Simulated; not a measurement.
# LaIrSi3

**What was measured.** A cell as deposited of tetragonal LaIrSi3 (space group I4mm), temperature not stated, from the Crystallography Open Database (1984), has a, c = 4.278, 9.830 Å and 17.99 Å³/atom.

Method: PBE, scalar-relativistic; no spin polarisation; PAW, 420 eV, Γ-centred 10×10×10 mesh, 0.05 eV Gaussian smearing. The datasets are the program's generated set soft_2.

Space group I4mm (No. 107). a = 4.300 Å, b = 4.300 Å, c = 9.889 Å, α = 90.00°, β = 90.00°, γ = 90.00°
| atom | site | symmetry | x | y | z |
| --- | --- | --- | --- | --- | --- |
| La | 2a | 4mm | 0.5000 | 0.5000 | 0.4987 |
| Si | 4b | 2mm. | 0.0000 | 0.5000 | 0.2623 |
| Si | 2a | 4mm | 0.0000 | 0.0000 | 0.4121 |
| Ir | 2a | 4mm | 0.5000 | 0.5000 | 0.1541 |

The chain of runs began from a cell as deposited in COD, expanded in volume.

The cell above was scaled in volume, and shape and atoms were relaxed at each volume within its symmetry. Energies are counted from the cell above.

| V (Å³/atom) | ΔE (meV/atom) | P (GPa) |
| --- | --- | --- |
| 17.28 | 23.5 | 7.9 |
| 17.56 | 12.1 | 5.5 |
| 17.92 | 2.9 | 2.6 |
| 18.29 | 0.0 | 0.0 |
| 18.65 | ? | ? |
| 19.02 | 10.4 | -4.4 |
| 19.57 | 30.3 | -7.1 |
| 20.12 | 58.8 | -9.4 |

**Question.** Fill in the withheld row.

**Answer.** ΔE (meV/atom): 2.7, P (GPa): -2.3.

**Question.** What do the points give for the equilibrium volume, the bulk modulus and its pressure derivative (third-order Birch–Murnaghan)?

**Answer.** V0 = 18.29 Å³/atom, B0 = 123 GPa, B0′ = 4.5.

B0·V0 = 122.7 GPa × 18.29 Å³ = 14.00 eV/atom sets the scale: near the minimum ΔE ≈ ½ B0 V0 x², with x = V/V0 − 1, and a pressure of 1.2 GPa squeezes the volume by about 1 %. At the ends of the curve: x = −5.5 % predicts 21.2 meV/atom and the run gives 23.5; x = +10.0 % predicts 70.0 meV/atom and the run gives 58.8. The curve is steeper than the parabola on the compressed side and flatter on the expanded side: the bulk modulus rises with pressure.

**Comparison.** The computed cell (4.300, 9.889 Å, 18.29 Å³/atom) differs from the database's by +1.7 % in volume, about +0.5 % in length. PBE usually overestimates volumes by a few per cent. Spin–orbit coupling, left out, also moves the volume of such heavy elements' compounds.

These numbers lack spin–orbit coupling. The run is a metal.

Wall-clock times with 5 atoms in the input, where recorded: PBE fixed-volume relaxation (7 runs), 18 to 22 s each; PBE single point, 28 s. They ran on 4 threads of Intel Xeon 6975P-C (Granite Rapids). Launch command: `dft run input.yaml --threads 4 --pin off --max-ram 8192MiB --backend cpu --events-out ev --progress --plain --runs-dir out`. Each time covers all that its run computed. The hosts were shared with other jobs. The program was a development build.
